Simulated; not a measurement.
MgTe: the effect of functional

Crystal: MgTe.

```
Te Mg
1.0
     0.00000    3.27453    3.27453
     3.27453    0.00000    3.27453
     3.27453    3.27453    0.00000
Te Mg
1 1
Direct
  0.25000 0.25000 0.25000
  0.00000 0.00000 0.00000
```

The cell comes from a database or a generator and needn't be the stable form of this composition.

The cell isn't the ideal one: volume scaled by 1.04.

Alike in all runs:

| Item | Value |
| --- | --- |
| Program | unnamed code |
| Task | single point |
| Potentials or basis | all-electron LAPW, scalar-relativistic |
| Cutoff | 192 eV (chosen from the basis error) |
| Basis error allowed | 0.001 eV/atom |
| k mesh | 7 × 7 × 7 |
| Occupations | fermi-dirac, width 0.05 eV |
| Spin | no spin polarisation |

Q: One run gave: gap on the mesh 2.13 eV; pressure -1.7 GPa. Which functional did it use?
A. PBEsol
B. r2SCAN
C. LDA

A: A.

| functional | gap on the mesh (eV) | pressure (GPa) |
| --- | --- | --- |
| LDA | 2.02 | -2.7 |
| PBEsol | 2.13 | -1.7 |
| r2SCAN | 2.93 | -1.3 |

Caveats: spin-orbit coupling is left out, which moves the levels of the heavy elements; an odd mesh through Γ misses points on the zone boundary, where band edges often lie (some runs).

Wall-clock times with 2 atoms in the input: LDA single point, 15 s; PBEsol single point, 16 s; r2SCAN single point, 20 s. They ran on one thread of Intel Xeon at 2.5 GHz (Skylake/Cascade Lake). The times give a sense of scale, and aren't a controlled comparison. The hosts were shared, so the times are rough. The program was a development build.
